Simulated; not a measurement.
Write the native input for the program that does the following.

* Task: relaxation of cell and atoms
* Functional: PBEsol
* Potentials or basis: built-in PAW
* Cutoff: 420 eV (not typed: the program's choice for these potentials)
* k mesh: 9 × 6 × 5
* Occupations: fermi-dirac, width 0.05 eV
* Spin: no spin polarisation
* Target pressure: 5 GPa
* Target pressure (GPa): 5

Crystal: Mg3Si.

```
Si Mg
1.0
     3.12725    0.00000    0.00000
     0.00000    4.93519    0.00000
     0.00000    0.00000    5.19634
Si Mg
1 3
Direct
  0.50000 0.00000 0.16437
  0.50000 0.50000 0.84138
  0.00000 0.50000 0.32648
  0.00000 0.00000 0.66778
```

The cell comes from a database or a generator and needn't be the stable form of this composition.

The input as run:

input.yaml

```yaml
crystal:
  lattice:
    - [3.127251, 0.0, 0.0]
    - [0.0, 4.935192, 0.0]
    - [0.0, 0.0, 5.196337]
  atoms:
    - { symbol: Si, position: [0.5, 0.0, 0.164367] }
    - { symbol: Mg, position: [0.5, 0.5, 0.841382] }
    - { symbol: Mg, position: [0.0, 0.5, 0.326476] }
    - { symbol: Mg, position: [0.0, 0.0, 0.667775] }
hamiltonian:
  xc: pbesol
  pseudopotentials: { kind: paw }
kpoints:
  mp_grid: { grid: [9, 6, 5] }
scf:
  occupations: { method: fermi_dirac, width: 0.05 }
output:
  forces: true
  stress: true
  eigenvalues: true
relax:
  f_tol: 0.01
  max_steps: 40
  cell: { stress_tol: 0.05, p_target: 5.0 }
```

Potentials or basis: built-in PAW.

Launch:

```bash
$ dft run input.yaml --threads 2 --pin off --max-ram 5632MiB --backend cpu --events-out ev --progress --plain --runs-dir out
```

It gave:

| Item | Value |
| --- | --- |
| Relaxed volume | 17.86 Å³/atom |
| Relaxed cell | a = 2.853 Å, b = 4.834 Å, c = 5.181 Å, α = 90.00°, β = 90.00°, γ = 90.00° |
| Space group after relaxing (to 0.05 Å) | Pmm2 (No. 25) |
| Energy change on relaxing (the enthalpy is what falls) | +9.2 meV/atom |
| Ionic steps | 8 |
| Pressure after relaxing | 5.0 GPa |
| Largest force after relaxing | 0.004 eV/Å |
| Band gap on the k mesh | none (metal or under the smearing width) |

Caveat: the plane-wave basis is chosen anew once the cell has moved, so the energies of steps on either side of that aren't comparable; the PAW data sets come from PBE, with cores solved anew for the run's functional, which leaves a small shift of forces and pressure.

Wall time 48 s on 2 threads of Arm Neoverse V1 (shared host), peak memory 0.39 GiB.
